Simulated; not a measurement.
The system is SiO2.

```
Si O
1.0
     4.91656    0.00000    0.00000
    -2.45828    4.25786    0.00000
     0.00000    0.00000    5.43163
Si O
3 6
Cartesian
  2.3049 0.0000 3.6211
  1.3058 2.2618 0.0000
  -1.1524 1.9961 1.8105
  3.2409 0.6154 2.4561
  2.7632 2.4989 0.6455
  1.3708 1.1435 4.2666
  0.3049 1.7589 1.1650
  0.7826 3.6424 4.7861
  -1.0875 3.1144 2.9756
```

The cell comes from a database or a generator and needn't be the stable form of this composition.

| Quantity | Value |
| --- | --- |
| Program | unnamed code |
| Task | relaxation of cell and atoms |
| Functional | RPBE |
| Potentials or basis | built-in PAW |
| Cutoff | 420 eV (not typed: the program's choice for these potentials) |
| k mesh | 6 × 6 × 5 |
| Occupations | fermi-dirac, width 0.05 eV |
| Spin | no spin polarisation |

At the start: volume 12.63 Å³/atom.

Q: How do energy, volume and symmetry change on relaxing?

A: It ends after 10 steps and the volume is 13.96 Å³/atom (+10.5 %); space group P3_221 (No. 154, to 0.05 Å).

The path:
```tsv
step	energy change (eV)	largest force (eV/Å)	volume (Å³)
1	0.0000	0.4088	113.71
2	-0.1025	0.1861	116.74
3	-0.1358	0.0810	120.21
4	-0.1436	0.0597	122.45
5	-0.1439	0.0195	123.43
6	-0.1444	0.0040	123.30
7	-0.1954	0.0041	123.30
8	-0.1949	0.0062	124.94
9	-0.1933	0.0088	125.60
10	-0.2013	0.0088	125.60
```

Final structure:
```
Si O
1.0
     5.09712    0.00000    0.00000
    -2.54856    4.41423    0.00000
     0.00000    0.00000    5.58215
Si O
3 6
Direct
  0.48465 0.00000 0.66667
  0.51535 0.51535 0.00000
  0.00000 0.48465 0.33333
  0.75952 0.17545 0.47357
  0.82455 0.58407 0.14024
  0.41593 0.24048 0.80690
  0.24048 0.41593 0.19310
  0.58407 0.82455 0.85976
  0.17545 0.75952 0.52643
```

Caveat: the plane-wave basis is chosen anew once the cell has moved, so the energies of steps on either side of that aren't comparable; the pressure holds a Pulay correction of +0.5 GPa for the finite cutoff; the PAW data sets come from PBE, with cores solved anew for the run's functional, which leaves a small shift of forces and pressure.

The RPBE cell relaxation behind this (9 atoms in its input) took 36 s on 4 threads of Arm Neoverse V1, with a peak memory of 0.44 GiB. The command was `dft run input.yaml --threads 4 --pin off --max-ram 11264MiB --backend cpu --events-out ev --progress --plain --runs-dir out`. The host was shared with other jobs. The program was a development build.
